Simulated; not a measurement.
Here is a calculation.

File input.yaml:

```yaml
crystal:
  lattice:
    - [2.34185, -1.7113, 0.0]
    - [2.34185, 1.7113, 0.0]
    - [-0.8500274268, 0.0, 5.0578693947]
  atoms:
    - { symbol: Cu, position: [0.5, 0.0, 0.5] }
    - { symbol: Cu, position: [0.0, 0.5, 0.0] }
    - { symbol: O, position: [0.4184, 0.5816, 0.75] }
    - { symbol: O, position: [0.5816, 0.4184, 0.25] }
hamiltonian:
  xc: r2scan
  pseudopotentials: { kind: paw }
kpoints:
  mp_grid: { grid: [10, 10, 5] }
scf:
  occupations: { method: fermi_dirac, width: 0.05 }
output:
  forces: true
  stress: true
  eigenvalues: true
relax:
  f_tol: 0.01
  max_steps: 40
  cell: { stress_tol: 0.05, p_target: 5.0 }
```

Potentials or basis: built-in PAW.

The run is started by

```console
$ dft run input.yaml --threads 2 --pin off --max-ram 5632MiB --backend cpu --events-out ev --progress --plain --runs-dir out
```

Task: Estimate the band gap on the k mesh.

Result: None (metal or under the smearing width).

Task: Estimate the relaxed cell.

Result: a = 2.853 Å, b = 2.853 Å, c = 5.116 Å, α = 90.40°, β = 90.40°, γ = 89.11°.

Task: What does it give for the space group after relaxing (to 0.05 Å)?

Result: C2/c (No. 15).

The path:
```csv
step,energy change (eV),largest force (eV/Å),volume (Å³)
1,0.0000,0.2855,40.54
2,-0.0033,0.2104,39.90
3,0.0012,0.0711,39.35
4,-0.0058,0.0290,39.47
5,-0.0251,0.0303,39.91
6,-0.0580,0.0149,40.78
7,-0.0674,0.0173,41.04
8,-0.0740,0.0023,41.23
9,-0.0747,0.0103,41.25
10,-0.0784,0.0021,41.36
11,-0.0779,0.0026,41.35
12,-0.0812,0.0025,41.35
13,-0.0868,0.0010,41.50
14,-0.0948,0.0302,41.74
15,-0.0926,0.0008,41.65
16,-0.0922,0.0002,41.64
17,-0.0927,0.0027,41.66
18,-0.0921,0.0001,41.64
19,-0.0926,0.0000,41.64
```

Caveat: the plane-wave basis is chosen anew once the cell has moved, so the energies of steps on either side of that aren't comparable; the run has no spin polarisation; semilocal functionals often make such compounds metallic where correlation or magnetic order opens a gap, which also shifts bond lengths; the PAW data sets come from PBE, with cores solved anew for the run's functional, which leaves a small shift of forces and pressure. Zero-point motion and thermal expansion aren't in these numbers.

The r2SCAN cell relaxation behind this (4 atoms in its input) needed 4.2 min of wall time on 2 threads of Arm Neoverse V2, with a peak memory of 0.55 GiB. The host was shared, so the time is rough. The program was a development build.
